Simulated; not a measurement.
Level of theory: DFT PBE, scalar-relativistic, plane waves, PAW. Cutoff 420 eV, Γ-centred meshes of about 0.25 Å⁻¹ or finer for metals and 0.3 Å⁻¹ for insulators (2π included), Gaussian smearing. No spin polarisation. Cell and atoms relax within the symmetry of the start, first on a coarse mesh.

One candidate of a structure search for KBr was a random cell (P3m1), with a guessed size:

```
K Br
1.0
     4.22139    0.00000    0.00000
    -2.11070    3.65583    0.00000
     0.00000    0.00000    4.69182
K Br
1 1
Direct
  0.00000 0.00000 0.38889
  0.33333 0.66667 0.93121
```

Question: Where does the relaxation end?

Answer: It goes from P3m1 at 36.2 Å³/atom to P-6m2 at 37.9 Å³/atom, and is of the tungsten carbide type. Conventional cell: a = 4.572 Å, c = 4.183 Å. Around K lie 6 Br at 3.37 Å; Br is surrounded by 6 K at 3.37 Å.

```cif
data_structure
_symmetry_space_group_name_H-M 'P 1'
_symmetry_Int_Tables_number 1
_cell_length_a 4.5722
_cell_length_b 4.5722
_cell_length_c 4.1831
_cell_angle_alpha 90.000
_cell_angle_beta 90.000
_cell_angle_gamma 120.000
_cell_volume 75.73
loop_
_atom_site_label
_atom_site_type_symbol
_atom_site_fract_x
_atom_site_fract_y
_atom_site_fract_z
_atom_site_occupancy
K1 K 0.00000 0.00000 0.00000 1
Br1 Br 0.33333 0.66667 0.50000 1
```

Question: How far does this end lie above the lowest KBr cell of the search, and what is that cell?

Answer: It lies 49 meV/atom above the lowest cell, into which a cell as deposited in COD also relaxes. That cell is of the rock salt type. Space group Fm-3m (No. 225), cubic, a = 6.705 Å. K is surrounded by 6 Br at 3.35 Å; around Br lie 6 K at 3.35 Å. Counting Br atoms around K (those within 1.25 times the shortest such distance or 1.15 times the sum of covalent radii), the guess's end and the lowest cell both have K 6. The lowest cell has 37.7 Å³/atom and a gap of 4.31 eV on its mesh, against a gap of 4.07 eV for the guess's end.

Kohn–Sham gaps at this level usually fall short of measured ones. The guess's end is held by its symmetry and can be a saddle point. Forms with larger cells weren't tried and may lie lower. Some types were kept out of the candidates beforehand, so the set may lack a known form.

Time and hardware: 5 of the runs behind this (PBE cell relaxation; inputs of 2 atoms) took 2.2 to 6.4 s of wall time each (median 2.3 s), on one thread of Intel Xeon 6975P-C (Granite Rapids). Launch command: `dft run input.yaml --threads 1 --pin off --max-ram 2560MiB --backend cpu --events-out ev --progress --plain --runs-dir out`. The hosts were shared with other jobs. The program was a development build.
